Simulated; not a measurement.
# CdO2 (P-3m1): elastic constants with PBE

Aim: the elastic constants of CdO2 with PBE.

Everything below comes from runs of the program. Logs are shortened: lines on timing, memory, paths and dates and some standing lists are left out, and cuts for length are marked.

## Step 1: Starting point

It takes space group P-3m1 (No. 164, trigonal). The conventional cell has a = 3.476 Å, b = 3.476 Å, c = 4.148 Å, α = 90.00°, β = 90.00°, γ = 120.00°. Cd (site symmetry -3m) has 6 O at 2.25 Å as nearest neighbours. O (site symmetry 3m) is surrounded by 3 Cd at 2.25 Å.

The cell comes from a database or a generator and needn't be the stable form of this composition.

## Step 2: Elastic constants, PBE

input.yaml

```yaml
crystal:
  lattice:
    - [3.4762295762, 0.0, 0.0]
    - [-1.7381147881, 3.0105031223, 0.0]
    - [0.0, 0.0, 4.148076]
  atoms:
    - { symbol: Cd, position: [0.0, 0.0, 0.0] }
    - { symbol: O, position: [0.3333333333, 0.6666666667, 0.244219] }
    - { symbol: O, position: [0.6666666667, 0.3333333333, 0.755781] }
hamiltonian:
  xc: pbe
  pseudopotentials: { kind: paw }
kpoints:
  mp_grid: { grid: [7, 7, 5] }
scf:
  occupations: { method: fermi_dirac, width: 0.05 }
output:
  forces: true
  stress: true
elastic:
  mode: relaxed_ion
  stencil: two_point
```

Potentials or basis: built-in PAW.

The run is started by

```sh
> dft run input.yaml --threads 2 --pin off --max-ram 5632MiB --backend cpu --events-out ev --progress --plain --runs-dir out
```

Standard output:

```text
Warning: RAYON_NUM_THREADS=2 ignored (pool sized by the plan → 2); use --threads N
Engine: dft, aarch64-unknown-linux-gnu
Pseudopotentials: kind: paw
Pseudopotential: Cd, paw, valence charge 20, recommended cutoff 420 eV (normal), Cd.paw
Pseudopotential: O, paw, valence charge 6, recommended cutoff 420 eV (normal), O.paw
Functional definition: PBE
  parameter kappa = 0.804
  parameter beta = 0.06672455060314922
  exchange = pbe_x(kappa = kappa, mu = beta*pi^2/3)
  correlation = pbe_c(beta = beta)
Crystal: 3 atoms, lattice volume = 43.410 Å³
Basis set: ecut = 420 eV, 823 PW (Γ), exchange–correlation on 48×48×60 points (8 copies of the dense FFT grid, shifted against one another)
Bands: 20, of which v1, the nominal top of the filled ones, is band 16 counted from 1 (15 counted from 0)
Symmetry: 12 space group operations
Space group: P-3m1 (ITA 164), of the structure as read, at distance tolerance 3.5e-5 Å
k-points: 32 of 245
Non-local potential: Cd, projectors of the file, l = 0: 3, l = 1: 2, l = 2: 2, l = 3: 1
Non-local potential: O, projectors of the file, l = 0: 2, l = 1: 2, l = 2: 1
PAW form: soft (Blöchl's): semilocal exchange-correlation on the pseudo side does not see the compensation charge
PAW one-centre angular grid: Cd, 590 points (default); XC on 64 Gauss nodes
PAW one-centre angular grid: O, 110 points (default); XC on 64 Gauss nodes
Initial density: superposition of atomic densities (neutral atoms: chi_scale 0, normalization atom), corrected by the library's trained network
Initial wavefunctions: pseudopotential atomic-orbital guess
Functional: x = pbe(κ = 0.804, μ = 0.2195149727645171), c = pbe(β = 0.06672455060314922)
SCF iter   1: F=—  HF=-9384.084547 eV  |F-HF|=—  |Δ(HF+E_count)|=         —  Δρ=5.27e-3  dr2=6.06e-3  ethr=1.77e-3  ⟨swp⟩=5.9  Hψ=2761  notcnv=0
preconditioner: auto → LDOS  [metal: Δε(μ)=0.015 eV  Ē_g=12.860 eV  σ=0.050 eV  W_gap=0.07  n_scr=20 (ndim 8)  ℏωp=27.6 eV  f_vac=0.105  D(μ)=5.40/eV (n_scr^D=84)  β→1.0]
SCF iter   2: F=—  HF=-9384.085335 eV  |F-HF|=—  |Δ(HF+E_count)|=   7.88e-4  Δρ=3.97e-3  dr2=2.04e-3  ethr=1.89e-5  ⟨swp⟩=2.3  Hψ=1260  notcnv=0
SCF iter   3: F=—  HF=-9384.084943 eV  |F-HF|=—  |Δ(HF+E_count)|=   3.92e-4  Δρ=1.04e-3  dr2=5.48e-4  ethr=6.37e-6  ⟨swp⟩=1.0  Hψ=640  notcnv=0
SCF iter   4: F=—  HF=-9384.084873 eV  |F-HF|=—  |Δ(HF+E_count)|=   6.96e-5  Δρ=5.52e-4  dr2=1.64e-4  ethr=1.71e-6  ⟨swp⟩=1.0  Hψ=640  notcnv=0
SCF iter   5: F=—  HF=-9384.084837 eV  |F-HF|=—  |Δ(HF+E_count)|=   3.63e-5  Δρ=2.01e-4  dr2=1.64e-5  ethr=5.14e-7  ⟨swp⟩=2.2  Hψ=777  notcnv=0
SCF iter   6: F=—  HF=-9384.084882 eV  |F-HF|=—  |Δ(HF+E_count)|=   4.58e-5  Δρ=4.50e-5  dr2=3.72e-7  ethr=5.11e-8  ⟨swp⟩=2.8  Hψ=1261  notcnv=0
SCF iter   7: F=—  HF=-9384.084895 eV  |F-HF|=—  |Δ(HF+E_count)|=   1.31e-5  Δρ=9.19e-6  dr2=2.57e-8  ethr=1.16e-9  ⟨swp⟩=2.0  Hψ=1134  notcnv=0
SCF iter   8: F=—  HF=-9384.084895 eV  |F-HF|=—  |Δ(HF+E_count)|=   6.32e-9  Δρ=2.47e-6  dr2=2.07e-9  ethr=8.02e-11  ⟨swp⟩=2.2  Hψ=958  notcnv=0
SCF iter   9: F=—  HF=-9384.084895 eV  |F-HF|=—  |Δ(HF+E_count)|=  1.09e-11  Δρ=4.82e-7  dr2=9.86e-11  ethr=6.46e-12  ⟨swp⟩=2.2  Hψ=927  notcnv=0
SCF iter  10: F=—  HF=-9384.084895 eV  |F-HF|=—  |Δ(HF+E_count)|=  3.64e-11  Δρ=9.80e-8  dr2=4.31e-12  ethr=3.08e-13 (applied; sched 1.00e-12)  ⟨swp⟩=2.0  Hψ=984  notcnv=0
SCF iter  11: F=-9384.084895 eV  HF=-9384.084895 eV  |F-HF|=0.00e0  |Δ(HF+E_count)|=    0.00e0  Δρ=1.90e-8  dr2=8.79e-14  ethr=1.00e-12  ⟨swp⟩=2.9  Hψ=2508  notcnv=0
SCF 1 converged in 11 iterations: F = -9384.084895 eV  dr2 = 8.79e-14
relax step   1: F+E_penalty+E_count = -9384.08489550 eV  Δ(F+E_penalty+E_count) = +0.000e0 eV  max|allowed force component| = 8.201e-2 eV/Å  Δτ_max = 0.0000 Å  (11 SCF iters, accepted)
Initial density: handed on by an earlier stage of this run
Initial wavefunctions: pseudopotential atomic-orbital guess (no wavefunctions were taken with the density)
iter 1 solved again at ethr=1.60e-3 eV; its pass at ethr=3.10e-3 eV (dr2=5.12e-1 eV) is discarded
SCF iter   1: F=—  HF=-9384.310453 eV  |F-HF|=—  |Δ(HF+E_count)|=         —  Δρ=3.62e-2  dr2=5.16e-1  ethr=1.60e-3  ⟨swp⟩=1.0  Hψ=3608  notcnv=0
preconditioner: auto → LDOS  [metal: Δε(μ)=0.003 eV  Ē_g=13.034 eV  σ=0.050 eV  W_gap=0.02  n_scr=20 (ndim 8)  ℏωp=27.6 eV  f_vac=0.111  D(μ)=5.75/eV (n_scr^D=84)  β→1.0]
SCF iter   2: F=—  HF=-9384.122286 eV  |F-HF|=—  |Δ(HF+E_count)|=   1.88e-1  Δρ=2.35e-2  dr2=1.15e-1  ethr=1.60e-3  ⟨swp⟩=2.3  Hψ=1155  notcnv=0
SCF iter   3: F=—  HF=-9384.088777 eV  |F-HF|=—  |Δ(HF+E_count)|=   3.35e-2  Δρ=4.38e-3  dr2=1.25e-2  ethr=3.60e-4  ⟨swp⟩=2.2  Hψ=1104  notcnv=0
SCF iter   4: F=—  HF=-9384.087405 eV  |F-HF|=—  |Δ(HF+E_count)|=   1.37e-3  Δρ=3.47e-3  dr2=4.65e-3  ethr=3.91e-5  ⟨swp⟩=2.5  Hψ=926  notcnv=0
[... 668 lines left out ...]
SCF converged after 10 iterations
Free energy (F): -9384.086609 eV
Harris-Foulkes:  -9384.086609 eV  (|F-HF|=0.00e0)
Internal energy: -9384.041665 eV  (E = F + TS)
E sigma→0 (E₀):  -9384.064137 eV
Entropy (-TS):   -0.044944 eV (-14.981 meV/atom)
Fermi energy:    6.370785 eV
--- Per-component energies (eV) ---
  E_band       = -514.556187
  E_kinetic    = 843.157740
  E_local      = -4265.881482  (includes V_loc(G=0)·N_el)
  E_nonlocal   = 131.317531
  E_hartree    = 1894.314941
  E_xc         = -320.346135
  E_vxc        = -404.560290  (∫ρ·V_xc dr)
  E_paw        = -4396.286842  (= ΣΔE_a)
  E_vpaw       = -607.224159  (= ΣTr[D̂ρ^β])
  E_aug_tail   = 0.004591  (compensation charges beyond the density's cutoff)
  E_ewald      = -3270.322008
  E_smearing   = -0.044944  (= −TS)
  E_closure    = 0.000000  (closes the sum)
  Σ components = -9384.086609   (vs F -9384.086609, Δ=0.00e0)
--- Forces (eV/Å), atoms counted from 1 ---
  atom   1  Cd     0.00000000     0.00000000     0.00000000
  atom   2  O     -0.00000000    -0.00000000     0.00000008
  atom   3  O     -0.00000000     0.00000000    -0.00000008
  max |Σ_I F_I| component: 6.94e-18 eV/Å
--- Stress (GPa, compression-positive) ---
       -4.762779       0.000000      -0.000000
        0.000000      -4.762779      -0.000000
       -0.000000      -0.000000      -4.212622
  P = ⅓ Tr σ = -4.5794 GPa (-45.794 kbar)
--- Band table (eV; the first three rows and the last of 32) ---
  k-point 0: bands = ["-94.1756", "-55.2415", "-55.2267", "-55.2267", "-10.8335", "-9.4083", "-0.9172", "-0.9172", "-0.5217", "0.0712", "0.0712", "4.2462", "5.4001", "5.4001", "6.3268", "6.3268", "6.3814", "9.7627", "14.9468", "20.0541"]
  k-point 1: bands = ["-94.1756", "-55.2416", "-55.2267", "-55.2267", "-10.7413", "-9.5213", "-0.9120", "-0.9120", "-0.4286", "0.0644", "0.0644", "4.2894", "5.3209", "5.3209", "5.8713", "6.4212", "6.4212", "10.4176", "14.5823", "20.0947"]
  k-point 2: bands = ["-94.1756", "-55.2417", "-55.2267", "-55.2267", "-10.5410", "-9.7551", "-0.9036", "-0.9036", "-0.2692", "0.0538", "0.0538", "4.4898", "5.0661", "5.2149", "5.2149", "6.5531", "6.5531", "11.6334", "13.6014", "20.1918"]
  k-point 31: bands = ["-94.1753", "-55.2408", "-55.2325", "-55.2307", "-9.9950", "-9.9509", "-0.3702", "-0.3315", "0.0263", "0.1716", "0.2010", "2.9277", "3.7469", "4.0163", "4.6760", "6.4799", "6.7093", "14.2895", "15.7071", "17.6323"]
--- Elastic constants: 3 strain directions × 2 members + reference (group order 12) ---
  dense FFT box of the reference and of every strained cell: 24×24×30
  strains applied: 11, 33, 23; error gains: componentwise 1.00 (the most a stress slope's error grows in a printed constant), spectral 1.41 (1 for all six strains in a standard setting)
  reference relaxed by the batch: 5 steps; max|allowed force component| 8.20e-2 eV/Å at the deck's positions, 8.38e-8 at the last accepted step, 8.34e-8 by the solve of record
  largest displacement 2.1e-2 Å; the constants are those of the deck's cell at these positions:
  atoms:
    - { symbol: Cd, position: [-3.859298679586481e-35, -1.1106543457345986e-35, 2.7988875477929877e-19] }
    - { symbol: O, position: [0.33333333333333337, 0.6666666666666667, 0.23914756691524966] }
    - { symbol: O, position: [0.6666666666666667, 0.33333333333333337, 0.7608524330847504] }
  C = ∂σ_k/∂η_j (tension-positive GPa; Voigt order 11 22 33 23 13 12):
      -150.256    265.254    -13.714   -195.488      0.000      0.000
       265.254   -150.256    -13.714    195.488     -0.000     -0.000
       -20.863    -20.863    -19.938      0.000     -0.000     -0.000
       -94.599     94.599     -0.000    -99.976     -0.000      0.000
        -0.000      0.000      0.000      0.000    -99.976    -94.599
        -0.000      0.000      0.000     -0.000   -195.488   -207.755
  reference stress σ⁰ (GPa):      4.763      4.763      4.213      0.000      0.000     -0.000
  C* (energy form; C + prestress term) asymmetry max|C*_kj − C*_jk| = 1.009e2 GPa — a small one proves nothing (zero by symmetry where the batch's group is 432, −43m or m−3m); a large one is finite-difference/SCF noise where every solve meets its electron count
  moduli (Voigt/Reuss/Hill, GPa): K = 15.66/-20.03/-2.19   G = -118.28/2.20/-58.04   E = -17.70   ν = -0.848
  mechanically stable: NO (min eigenvalue of sym C = -516.52 GPa)
  the cell is mechanically unstable, and its weakest contacts join parallel layers: if it is meant as a slab among its images, read the layer's verdict in place of the crystal's
  the layer in its plane, per area (N/m: the tensor there times 4.1481 Å, the cell's volume per area; the error gains are the tensor's), 1 along (1.000, 0.000, 0.000), 2 along (-0.000, 1.000, 0.000):
    C11 = -62.33   C22 = -62.33   C12 = 110.03   C66 = -86.18   C16 = 0.00   C26 = -0.00
  moduli of the layer (Voigt/Reuss/Hill, N/m): K = 23.85/23.85/23.85   G = -86.18/-86.18/-86.18   E = 131.91   ν = -1.765
  mechanically stable in its plane: NO (min eigenvalue of those constants = -172.36 N/m; a buckling out of the plane is not judged)
  harmonic check of the ions' relaxations: strain 11: 1 of 1 pair far from harmonic (see the warning); strain 23: 1 of 1 pair far from harmonic (see the warning)
  the stresses are not corrected for the forces that the relaxations left standing (`elastic.f_tol`)
  strain η (Voigt 11):  stress-route row diagonal C_11 = -150.26 GPa, energy-path curvature d²(F+E_count+ΔE)/dδ²/Ω₀ = -389.67 GPa
         δ    σ_11 (GPa)             F (eV)   n_scf  n_hpsi   n_pw
    -2.000e-3       4.9844       -9384.0893985       9   24799    854   relax 9 steps, max|allowed force component| 8.29e-6 eV/Å
     2.000e-3       4.3834       -9384.0844331       9   24526    859   relax 8 steps, max|allowed force component| 2.06e-5 eV/Å
  strain η (Voigt 33):  stress-route row diagonal C_33 = -19.94 GPa, energy-path curvature d²(F+E_count+ΔE)/dδ²/Ω₀ = -19.89 GPa
         δ    σ_33 (GPa)             F (eV)   n_scf  n_hpsi   n_pw
    -2.000e-3       4.2518       -9384.0889682       8   10730    854   relax 3 steps, max|allowed force component| 1.87e-5 eV/Å
     2.000e-3       4.1721       -9384.0843553       9   11050    860   relax 3 steps, max|allowed force component| 1.77e-5 eV/Å
  strain η (Voigt 23):  stress-route row diagonal C_44 = -99.98 GPa, energy-path curvature d²(F+E_count+ΔE)/dδ²/Ω₀ = -226.68 GPa
         δ    σ_23 (GPa)             F (eV)   n_scf  n_hpsi   n_pw
    -2.000e-3       0.1269       -9384.0867716       7   22241    856   relax 8 steps, max|allowed force component| 2.67e-5 eV/Å
     2.000e-3      -0.2730       -9384.0868715       9   24790    856   relax 9 steps, max|allowed force component| 1.18e-5 eV/Å
```

Run time: 71 s. Hardware: 2 threads of Arm Neoverse V2, shared host; peak memory 0.36 GiB.

Results:

* Free energy: -9384.0866 eV
* Pressure: -4.6 GPa
* Band gap on the k mesh: none (metal or under the smearing width)
* Voigt bulk modulus: 16 GPa

Stress tensor (GPa, compression positive):
```
-4.76  0.00  0.00
 0.00 -4.76  0.00
 0.00  0.00 -4.21
```

Levels at points of the mesh, in eV from the Fermi level:
| k point | band 13 | band 14 | band 15 | band 16 | band 17 | band 18 | band 19 | band 20 |
| --- | --- | --- | --- | --- | --- | --- | --- | --- |
| (0.00, 0.00, 0.00) | -0.97 | -0.97 | -0.04 | -0.04 | 0.01 | 3.39 | 8.58 | 13.68 |

Elastic tensor in Voigt notation (GPa, in the Cartesian axes of the cell as first typed):
```
-150  265  -14 -195    0    0
 265 -150  -14  195    0    0
 -21  -21  -20    0    0    0
 -95   95    0 -100    0    0
   0    0    0    0 -100  -95
   0    0    0    0 -195 -208
```

Caveat: the cell is more than 3 GPa from zero pressure, which shifts response properties; the elastic tensor has a negative eigenvalue, so either the cell is unstable as it stands or the mesh is too thin; the pressure holds a Pulay correction of +0.6 GPa for the finite cutoff.
